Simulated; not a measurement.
What DFT gives for ScCuO₂

```xyz
8
Lattice="3.2613 0.0000 0.0000 -1.6306 2.8244 0.0000 0.0000 0.0000 11.4856" Properties=species:S:1:pos:R:3 pbc="T T T"
Cu   -0.0002    1.8830    2.8714
Cu    1.6305    0.9414    8.6142
Sc    0.0000    0.0000    0.0000
Sc    0.0000    0.0000    5.7428
O    -0.0002    1.8830    1.0337
O     1.6305    0.9414    6.7765
O    -0.0002    1.8830    4.7091
O     1.6306    0.9416   10.4519
```

Single point with r2SCAN, no spin polarisation. Cutoff 500 eV, PAW datasets, 9×9×3 Γ-centred k mesh, gaussian filling (width 0.015 eV).

(1) Where is the largest force?

(2) Give the Bader charges.

(3) What do density and ELF say about some of the short contacts?

(4) Is the cell too large or too small?

(5) Which orbitals make up the band edges?

(6) Is there a gap, and of what kind?

Origin: a database entry at a rescaled volume.

It took 100 s on 1 thread of Arm Neoverse V1 (shared host), peak memory 0.68 GiB, starting from a saved density. The time holds forces, stress, Bader, DOS, bands, ELF.

## Answers

(1) The largest is on O6 (and as large on other atoms): 0.20 eV/Å, components (0.00, 0.00, -0.20). It makes 180° with the line to a nearest neighbour, Cu2 at 1.84 Å, pointing away from it.

(2) Bader charges in e: Sc +2.10, Cu +0.58, O -1.34. In the mean Sc gives up most and O takes most.

(3) Cu–O at 1.84 Å: least valence density 0.82 e/Å³ and ELF 0.23 there. Sc–O at 2.15 Å: least valence density 0.45 e/Å³ and ELF 0.14 there. Both are smooth PAW fields, read partly inside the augmentation spheres.

(4) The pressure is -5.7 GPa (compression positive), so with the atoms held at these fractions the cell would first shrink. The principal stresses -6.4, -5.3, -5.3 GPa differ, so its shape would change too.

(5) Within 0.7 eV of the edges, the states project mainly on Cu d (74 %) and O p (17 %) below the gap and on Sc d (55 %) and Cu s (14 %) above it.

(6) The gap is 2.54 eV, indirect (the least direct gap found is 2.55 eV).
